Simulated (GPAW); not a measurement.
# MgS (Niningerite) (Fm-3m) in GPAW: further runs

Aim: see how the results for MgS (Niningerite) move with the level of theory and the settings. Levels: HSE06, PBE. Tasks: single point, relaxation of cell and atoms.

Program: GPAW 26.7.0. These are calculated values, not measurements. Logs are shortened: lines on timing, memory, paths and dates and some standing lists are left out, and cuts for length are marked. The log counts tension as positive stress, the text compression.

## Step 1: Starting point

The structure is cubic, space group Fm-3m (No. 225). The conventional cell has a = 5.203 Å, b = 5.203 Å, c = 5.203 Å, α = 90.00°, β = 90.00°, γ = 90.00°. S (site symmetry m-3m) has 6 Mg at 2.60 Å as nearest neighbours. Mg (site symmetry m-3m) is surrounded by 6 S at 2.60 Å.

## Step 2: Single point, HSE06

run.py reads:

```python
from ase import Atoms
from ase.dft.bandgap import bandgap
from ase.io import write
from ase.parallel import parprint
from gpaw import GPAW, PW

atoms = Atoms(['S', 'Mg'],
              cell=[[0.0, 2.60165, 2.60165],
                    [2.60165, 0.0, 2.60165],
                    [2.60165, 2.60165, 0.0]],
              scaled_positions=[[0.5, 0.5, 0.5],
                                [0.0, 0.0, 0.0]],
              pbc=True)

calc = GPAW(mode=PW(600),
            xc='HSE06',
            kpts={'size': (6, 6, 6), 'gamma': True},
            occupations={'name': 'fermi-dirac', 'width': 0.05},
            nbands=13,
            convergence={'density': 1e-05, 'energy': 1e-05},
            maxiter=60,
            txt='gpaw.txt')
atoms.calc = calc
energy = atoms.get_potential_energy()
forces = atoms.get_forces()
calc.write('gs.gpw')
write('result.traj', atoms)
parprint(f'Energy: {energy:.6f} eV')
parprint('Forces (eV/A):')
parprint(forces.round(4))
parprint('Fermi level:', round(calc.get_fermi_level(), 4), 'eV')
parprint(f'Gap: {bandgap(calc)[0]:.4f} eV, direct: {bandgap(calc, direct=True)[0]:.4f} eV')
```

Potentials or basis: GPAW PAW data sets (gpaw-data 1.2.1), pw.

Command:

```console
$ OMP_NUM_THREADS=1 mpirun -n 4 gpaw python run.py
```

gpaw.txt:

```text
__  _  _
 | _ |_)|_||  |
 |__||  | ||/\| - 26.7.0

Input parameters:
  mode=PW(ecut=600.0),
  convergence={'density': 1e-05, 'energy': 1e-05},
  kpts=MonkhorstPack(size=(6, 6, 6), gamma=True),
  maxiter=60,
  nbands=13,
  occupations=Occupations(name='fermi-dirac', width=0.05),
  xc=XC(name='HSE06')

Diagonalizing LCAO Hamiltonian
Converting LCAO to pw mode

               S

       Mg

Atoms  # Å, Bohr magnetons
|   | symbol |        x |        y |        z |    initial magnetic moments |
|---|--------|----------|----------|----------|-----------------------------|
| 0 |      S | 2.601650 | 2.601650 | 2.601650 | ( 0.0000,  0.0000,  0.0000) |
| 1 |     Mg | 0.000000 | 0.000000 | 0.000000 | ( 0.0000,  0.0000,  0.0000) |

Unit cell  # Å
| periodic |        x |        y |        z |  lengths |    angles |
|----------|----------|----------|----------|----------|-----------|
|      yes | 0.000000 | 2.601650 | 2.601650 | 3.679289 | 60.000000 |
|      yes | 2.601650 | 0.000000 | 2.601650 | 3.679289 | 60.000000 |
|      yes | 2.601650 | 2.601650 | 0.000000 | 3.679289 | 60.000000 |

Number of symmetries: 48
Symmetry operations  # r_c * U_cc + t_c -> r_c
|    | kind |            matrix            |
|----|------|------------------------------|
|  0 |  σ   |  1, 0, 0,  1, 0,-1,  1,-1, 0 |
|  1 |  C2  |  1, 0, 0,  1,-1, 0,  1, 0,-1 |
|  2 |  E   |  1, 0, 0,  0, 1, 0,  0, 0, 1 |
|  3 |  σ   |  1, 0, 0,  0, 0, 1,  0, 1, 0 |
|  4 |  C4  |  1, 0,-1,  1, 0, 0,  1,-1, 0 |
|  5 |  S6  |  1, 0,-1,  1,-1, 0,  1, 0, 0 |
|  6 |  σ   |  1, 0,-1,  0, 1,-1,  0, 0,-1 |
|  7 |  C3  |  1, 0,-1,  0, 0,-1,  0, 1,-1 |
|  8 |  S6  |  1,-1, 0,  1, 0, 0,  1, 0,-1 |
|  9 |  C4  |  1,-1, 0,  1, 0,-1,  1, 0, 0 |
| 10 |  C3  |  1,-1, 0,  0,-1, 1,  0,-1, 0 |
| 11 |  σ   |  1,-1, 0,  0,-1, 0,  0,-1, 1 |
| 12 |  σ   |  0, 1, 0,  1, 0, 0,  0, 0, 1 |
| 13 |  C4  |  0, 1, 0,  0, 1,-1, -1, 1, 0 |
| 14 |  C3  |  0, 1, 0,  0, 0, 1,  1, 0, 0 |
| 15 |  S6  |  0, 1, 0, -1, 1, 0,  0, 1,-1 |
| 16 |  C2  |  0, 1,-1,  1, 0,-1,  0, 0,-1 |
| 17 |  σ   |  0, 1,-1,  0, 1, 0, -1, 1, 0 |
| 18 |  S4  |  0, 1,-1,  0, 0,-1,  1, 0,-1 |
| 19 |  C4  |  0, 1,-1, -1, 1, 0,  0, 1, 0 |
| 20 |  C3  |  0, 0, 1,  1, 0, 0,  0, 1, 0 |
| 21 |  σ   |  0, 0, 1,  0, 1, 0,  1, 0, 0 |
| 22 |  S6  |  0, 0, 1,  0,-1, 1, -1, 0, 1 |
| 23 |  C4  |  0, 0, 1, -1, 0, 1,  0,-1, 1 |
| 24 |  S4  |  0, 0,-1,  1, 0,-1,  0, 1,-1 |
| 25 |  C3  |  0, 0,-1,  0, 1,-1,  1, 0,-1 |
| 26 |  C2  |  0, 0,-1,  0,-1, 0, -1, 0, 0 |
| 27 |  S6  |  0, 0,-1, -1, 0, 0,  0,-1, 0 |
| 28 |  S4  |  0,-1, 1,  1,-1, 0,  0,-1, 0 |
| 29 |  C4  |  0,-1, 1,  0, 0, 1, -1, 0, 1 |
| 30 |  C2  |  0,-1, 1,  0,-1, 0,  1,-1, 0 |
| 31 |  σ   |  0,-1, 1, -1, 0, 1,  0, 0, 1 |
| 32 |  C3  |  0,-1, 0,  1,-1, 0,  0,-1, 1 |
| 33 |  S6  |  0,-1, 0,  0, 0,-1, -1, 0, 0 |
| 34 |  S4  |  0,-1, 0,  0,-1, 1,  1,-1, 0 |
| 35 |  C2  |  0,-1, 0, -1, 0, 0,  0, 0,-1 |
| 36 |  C2  | -1, 1, 0,  0, 1, 0,  0, 1,-1 |
| 37 |  S6  | -1, 1, 0,  0, 1,-1,  0, 1, 0 |
| 38 |  S4  | -1, 1, 0, -1, 0, 1, -1, 0, 0 |
| 39 |  C3  | -1, 1, 0, -1, 0, 0, -1, 0, 1 |
| 40 |  S6  | -1, 0, 1,  0, 0, 1,  0,-1, 1 |
| 41 |  C2  | -1, 0, 1,  0,-1, 1,  0, 0, 1 |
| 42 |  C3  | -1, 0, 1, -1, 1, 0, -1, 0, 0 |
| 43 |  S4  | -1, 0, 1, -1, 0, 0, -1, 1, 0 |
| 44 |  C2  | -1, 0, 0,  0, 0,-1,  0,-1, 0 |
| 45 |  i   | -1, 0, 0,  0,-1, 0,  0, 0,-1 |
| 46 |  σ   | -1, 0, 0, -1, 1, 0, -1, 0, 1 |
| 47 |  C2  | -1, 0, 0, -1, 0, 1, -1, 1, 0 |

BZ-sampling:
  Number of BZ points: 216
  Number of IBZ points: 16

  Monkhorst-Pack size: [6, 6, 6]
  Monkhorst-Pack shift: [0.08333333333333333, 0.08333333333333333, 0.08333333333333333]

K-points  # in reciprocal-cell coordinates
|     |                                coordinates |     weight |
|-----|--------------------------------------------|------------|
|   0 | (  0.00000000,   0.00000000,   0.00000000) | 0.00462963 |
|   1 | (  0.16666667,   0.16666667,   0.00000000) | 0.02777778 |
|   2 | (  0.16666667,   0.16666667,   0.16666667) | 0.03703704 |
|   3 | (  0.33333333,   0.16666667,   0.16666667) | 0.05555556 |
|   4 | (  0.33333333,   0.33333333,  -0.33333333) | 0.05555556 |
|   5 | (  0.33333333,   0.33333333,   0.00000000) | 0.02777778 |
|   6 | (  0.33333333,   0.33333333,   0.16666667) | 0.11111111 |
|   7 | (  0.33333333,   0.33333333,   0.33333333) | 0.03703704 |
|   8 | (  0.50000000,   0.33333333,  -0.33333333) | 0.11111111 |
|   9 | (  0.50000000,   0.33333333,  -0.16666667) | 0.05555556 |
| ... |                                            |            |
|  15 | (  0.50000000,   0.50000000,   0.50000000) | 0.01851852 |

Plane wave coefficients: 1243
Cutoff: 600.0 eV

Spin-components: 1 (collinear spins)
Bands:           13
Projectors:      10
Spin-degeneracy: 2
Datatype:        complex128

Parallelization:
  kpt:    4
  domain: 1
  band:   1

Density:
  Valence electrons: 16.0
  Components: 1
  Grid points: [21 21 21]
  Charge: 0.0  # |e|

Potential:
  Grid points: [21 21 21]

species:
  S:
    name:    Sulfur
    Z:       16.0
    valence: 6
    core:    10
    charge:  0.0  # [|e|]
    compensation charges:
      type: gauss
      rc: 0.24  # [Å]
      lmax: 2
    cutoffs:
      filter: 1.77  # [Å]
      core: 1.66  # [Å]
    projectors
    | kind |    occ | energy [eV] | rcut [Å] |
    |------|--------|-------------|----------|
    |   3s |  2.000 |     -17.254 |    0.974 |
    |   3p |  4.000 |      -7.008 |    0.979 |
    |    s |        |       9.957 |    0.974 |
    |    p |        |      20.203 |    0.979 |
    |    d |        |       0.000 |    0.900 |

    Using partial waves for S as LCAO basis

  Mg:
    name:    Magnesium
    Z:       12.0
    valence: 10
    core:    2
    charge:  0.0  # [|e|]
    compensation charges:
      type: gauss
      rc: 0.33  # [Å]
      lmax: 2
    cutoffs:
      filter: 1.86  # [Å]
      core: 0.54  # [Å]
    projectors
    | kind |    occ | energy [eV] | rcut [Å] |
    |------|--------|-------------|----------|
    |   2s |  2.000 |     -79.840 |    1.090 |
    |   3s |  2.000 |      -4.705 |    1.090 |
    |   2p |  6.000 |     -46.613 |    1.085 |
    |   3p |  0.000 |      -1.330 |    1.085 |
    |    d |        |       0.000 |    1.037 |

    Using partial waves for Mg as LCAO basis

Reference energy: -16307.264786  # eV

eigensolver:
  PPCG
  Converge bands: occupied
  niter=2

density mixing:
  MSR1-Mixer
  Pratt-step length: 0.05
  Maximum mixing coefficient: 0.75
  Old densities: 10
  SVD Regularization: 0.005
  Good broyden scale: 1.0
  Trust region scale: 1.0
  Backstep threshold: 4.0
  History deletion threshold: 6.0
  Fourier metric: weight=20.0, sigma=0.015

occupation numbers:
  Fermi-Dirac:
    width: 0.0500  # eV

poisson solver:
  ecut: 4800.0  # eV

xc functional:
  name: HYB_GGA_XC_HSE06 with 2 nearest neighbor stencil

convergence criteria:
- Maximum integral of absolute [dens]ity change: 1e-05 electrons / valence electron
- Maximum [total energy] change in last 3 cyles: 1e-05 eV / valence electron
- Maximum integral of absolute [eigenst]ate change: 4e-08 eV^2 / valence electron
maximum number of iterations: 60

IBZ(<points: 16, symmetries: 48>)
Occupied bands: 8
SCF iterations
|iter     | |      energy | eigst |  dens |
|---------|-|-------------|-------|-------|
|iter:   1| | -285.173451 | +0.36 |       |
|iter:   2| |  -16.056388 | -0.74 | -0.89 |
|iter:   3| |  -16.035521 | -1.88 | -1.11 |
|iter:   4| |  -15.906593 | -2.21 | -1.24 |
|iter:   5| |  -15.890184 | -2.14 | -1.44 |
|iter:   6| |  -15.897067 | -3.27 | -1.74 |
|iter:   7| |  -15.891203 | -3.30 | -1.93 |
|iter:   8| |  -15.890884 | -4.80 | -2.28 |
|iter:   9| |  -15.888886 | -4.20 | -2.33 |
|iter:  10| |  -15.887888 | -4.58 | -2.48 |
|iter:  11| |  -15.887731 | -5.00 | -2.85 |
|iter:  12| |  -15.887705 | -5.39 | -3.36 |
|iter:  13| |  -15.887707c| -6.77 | -4.62 |
|iter:  14| |  -15.887708c| -7.07 | -4.38 |
|iter:  15| |  -15.887707c| -6.96 | -4.23 |
|iter:  16| |  -15.887707c| -6.90 | -4.82 |
|iter:  17| |  -15.887707c| -6.88 | -5.46c|
|iter:  18| |  -15.887707c| -7.10 | -5.80c|
|iter:  19| |  -15.887707c| -6.65 | -7.15c|
|iter:  20| |  -15.887707c| -6.78 | -6.98c|
|iter:  21| |  -15.887707c| -7.01 | -7.36c|
|iter:  22| |  -15.887707c| -5.92 | -7.57c|
|iter:  23| |  -15.887707c| -5.93 | -7.70c|
|iter:  24| |  -15.887707c| -7.08 | -8.20c|
|iter:  25| |  -15.887707c| -7.05 | -8.68c|
|iter:  26| |  -15.887707c| -8.13c| -8.41c|

Converged in 26 steps
Energy contributions relative to reference atoms: (reference = -16307.264786)

Energy contributions:
  Kinetic:           9.479249
  Coulomb:          -7.675517
  Zero:             -0.002803
  External:          0.000000
  Xc:              256.654695
  Entropy:          -0.000000
  Spinorbit:         0.000000
  Hybrid_Xc_Cc:      -202.713144
  Hybrid_Xc_Vc:        -8.677408
  Hybrid_Xc_Vv:       -62.952779
  ----------------------------
  Free energy:     -15.887707
  Extrapolated:    -15.887707

dipole moment: (-7.437686, -7.437686, -7.437686)  # |e|*Ang

Fermi level: 5.127
Eigenvalues  # (at kpt = [0.000, 0.000, 0.000])
| band index |      eig [eV] | occ [0-2] |
|------------|---------------|-----------|
|          0 |       -75.758 |     2.000 |
|          1 |       -40.694 |     2.000 |
|          2 |       -40.694 |     2.000 |
|          3 |       -40.694 |     2.000 |
|          4 |        -9.946 |     2.000 |
|          5 |         4.006 |     2.000 |
|          6 |         4.006 |     2.000 |
|          7 |         4.006 |     2.000 |
|          8 |         8.861 |     0.000 |
|          9 |        13.141 |     0.000 |
|         10 |        13.141 |     0.000 |
|         11 |        13.142 |     0.000 |
|         12 |        15.685 |     0.000 |

Gap: 3.852 eV
Transition (v -> c):
  (s=0, k=0, n=7, [0.00, 0.00, 0.00]) -> (s=0, k=12, n=8, [0.50, 0.50, 0.00])
Direct/indirect transitions are different
Direct gap: 4.855 eV
Transition at: (s=0, k=0, n=7, [0.00, 0.00, 0.00])

Forces  # eV/Ang
|       x |       y |       z |
|---------|---------|---------|
| 0.00000 | 0.00000 | 0.00000 |  # S    0
| 0.00000 | 0.00000 | 0.00000 |  # Mg   1

# Writing to gs.gpw (mode='')
```

Wall time 73 min (4 MPI ranks of Intel Xeon Platinum 8375C at 2.90GHz (Ice Lake), shared host); peak memory 0.29 GiB.

What came out:

| Property | Result |
| --- | --- |
| Free energy | -15.8877 eV |
| Band gap on the k mesh | 3.85 eV, indirect (least direct gap 4.85 eV) |

Caveat: the PAW data sets were made with another functional, which shifts forces and pressure a little.

## Step 3: Relaxation of cell and atoms, PBE, target pressure 20 GPa, at which the enthalpy is minimised

run.py reads:

```python
from ase.filters import FrechetCellFilter
from ase.io import read, write
from ase.optimize import BFGS
from ase.units import GPa
from gpaw import GPAW, PW

atoms = read('POSCAR')

calc = GPAW(mode=PW(800),
            xc='PBE',
            kpts={'size': (9, 9, 9), 'gamma': True},
            occupations={'name': 'fermi-dirac', 'width': 0.05},
            nbands=16,
            convergence={'density': 1e-05, 'forces': 0.0001},
            maxiter=150,
            txt='gpaw.txt')
atoms.calc = calc
opt = BFGS(FrechetCellFilter(atoms, scalar_pressure=20 * GPa), trajectory='relax.traj', logfile='-')
done = opt.run(fmax=0.02, steps=60)
calc.write('gs.gpw')
write('result.traj', atoms)
print('Converged:', done)
print('Cell:', atoms.cell.cellpar().round(4))
print('Volume:', round(atoms.get_volume(), 4))
print(atoms.get_scaled_positions().round(5))
```

POSCAR reads:

```
MgS
1.0
    0.0000000000      2.6016500000      2.6016500000
    2.6016500000      0.0000000000      2.6016500000
    2.6016500000      2.6016500000      0.0000000000
S Mg
1 1
Direct
    0.5000000000      0.5000000000      0.5000000000
    0.0000000000      0.0000000000      0.0000000000
```

Potentials or basis: GPAW PAW data sets (gpaw-data 1.2.1), pw.

Command:

```console
$ OMP_NUM_THREADS=1 python run.py
```

It took 60 s on 1 thread of Arm Neoverse V2, shared host; peak memory 0.21 GiB.

The run converged. Its results:

| Quantity | Value |
| --- | --- |
| Free energy | -8.2859 eV |
| Relaxed volume | 14.85 Å³/atom |
| Relaxed cell | a = 3.476 Å, b = 3.476 Å, c = 3.476 Å, α = 60.00°, β = 60.00°, γ = 60.00° |
| Space group after relaxing (to 0.05 Å) | Fm-3m (No. 225) |
| Energy change on relaxing (the enthalpy is what falls) | +160.3 meV/atom |
| Ionic steps | 5 |
| Pressure after relaxing | 20.0 GPa |
| Band gap on the k mesh | 3.28 eV, indirect (least direct gap 5.22 eV) |

The path:
```tsv
step	energy change (eV)	largest force (eV/Å)	pressure (GPa)	volume (Å³)
1	0.0000	0.0000	1.06	35.22
2	0.0282	0.0000	4.90	33.68
3	0.3883	0.0000	22.65	29.19
4	0.3145	0.0000	19.75	29.74
5	0.3206	0.0000	20.00	29.69
```

Final structure:
```yaml
crystal:
  lattice:
    - [0.00000, 2.45782, 2.45782]
    - [2.45782, 0.00000, 2.45782]
    - [2.45782, 2.45782, 0.00000]
  atoms:
    - { symbol: S, position: [0.50000, 0.50000, 0.50000] }
    - { symbol: Mg, position: [0.00000, 0.00000, 0.00000] }
```

Levels at points of the mesh, in eV from the valence-band top:
```
           k point  band 4  band 5  band 6  band 7  band 8  band 9  band 10  band 11  band 12
(0.00, 0.00, 0.00)  -41.32  -13.76    0.00    0.00    0.00    5.22     7.74     7.74     7.74
```

Caveat: the real-space grid changes only in steps as the cell moves; the volume moved by over 15 % at a fixed basis, so the end points are rough; an odd mesh through Γ misses points on the zone boundary, where band edges often lie.

## Step 4: Relaxation of cell and atoms, PBE, target pressure 30 GPa, at which the enthalpy is minimised

Changes to run.py since step 3:

```diff
@@ -17,3 +17,3 @@
 atoms.calc = calc
-opt = BFGS(FrechetCellFilter(atoms, scalar_pressure=20 * GPa), trajectory='relax.traj', logfile='-')
+opt = BFGS(FrechetCellFilter(atoms, scalar_pressure=30 * GPa), trajectory='relax.traj', logfile='-')
 done = opt.run(fmax=0.02, steps=60)
```

POSCAR is that of step 3.

Command:

```console
$ OMP_NUM_THREADS=1 python run.py
```

It took 61 s on 1 thread of Arm Neoverse V2, shared host; peak memory 0.21 GiB.

Results (log left out):

| Quantity | Value |
| --- | --- |
| Free energy | -8.0171 eV |
| Relaxed volume | 13.98 Å³/atom |
| Relaxed cell | a = 3.407 Å, b = 3.407 Å, c = 3.407 Å, α = 60.00°, β = 60.00°, γ = 60.00° |
| Space group after relaxing (to 0.05 Å) | Fm-3m (No. 225) |
| Energy change on relaxing (the enthalpy is what falls) | +294.7 meV/atom |
| Ionic steps | 5 |
| Pressure after relaxing | 30.0 GPa |
| Band gap on the k mesh | 3.39 eV, indirect (least direct gap 5.61 eV) |

The path:
```
step  energy change (eV)  largest force (eV/Å)  pressure (GPa)  volume (Å³)
   1              0.0000                0.0000            1.06        35.22
   2              0.0579                0.0000            7.21        32.90
   3              0.7404                0.0000           35.16        27.22
   4              0.5738                0.0000           29.44        28.04
   5              0.5894                0.0000           29.99        27.96
```

Final structure:
```yaml
crystal:
  lattice:
    - [0.00000, 2.40897, 2.40897]
    - [2.40897, 0.00000, 2.40897]
    - [2.40897, 2.40897, 0.00000]
  atoms:
    - { symbol: S, position: [0.50000, 0.50000, 0.50000] }
    - { symbol: Mg, position: [0.00000, 0.00000, 0.00000] }
```

Levels at points of the mesh, in eV from the valence-band top:
```
           k point  band 4  band 5  band 6  band 7  band 8  band 9  band 10  band 11  band 12
(0.00, 0.00, 0.00)  -41.26  -14.21    0.00    0.00    0.00    5.83     7.64     7.64     7.64
```

Caveat: the real-space grid changes only in steps as the cell moves; the volume moved by over 15 % at a fixed basis, so the end points are rough; an odd mesh through Γ misses points on the zone boundary, where band edges often lie. As with any semilocal functional, this PBE gap is likely too small.

## Step 5: Overview

| task | level | cell | k mesh | cutoff (eV) | maxiter | ranks | optimizer | fmax | max steps | gap on the mesh (eV) | pressure (GPa) |
| --- | --- | --- | --- | --- | --- | --- | --- | --- | --- | --- | --- |
| single point | HSE06 | as given | 6 × 6 × 6 | 600 | 60 | 4 | - | - | - | 3.85 | - |
| relaxation of cell and atoms | PBE | relaxed to 20 GPa | 9 × 9 × 9 | 800 | 150 | - | BFGS | 0.02 eV/Å | 60 | 3.28 | 20.0 |
| relaxation of cell and atoms | PBE | relaxed to 30 GPa | 9 × 9 × 9 | 800 | 150 | - | BFGS | 0.02 eV/Å | 60 | 3.39 | 30.0 |

Alike in all rows: potentials or basis GPAW PAW data sets (gpaw-data 1.2.1), pw; no spin polarisation; smearing fermi-dirac 0.05 eV.

Caveats: the real-space grid changes only in steps as the cell moves (some runs); the volume moved by over 15 % at a fixed basis, so the end points are rough (some runs); an odd mesh through Γ misses points on the zone boundary, where band edges often lie (some runs); the PAW data sets were made with another functional, which shifts forces and pressure a little (some runs).

Total energies depend on the potentials used, so only differences within one code and one set of settings carry meaning.
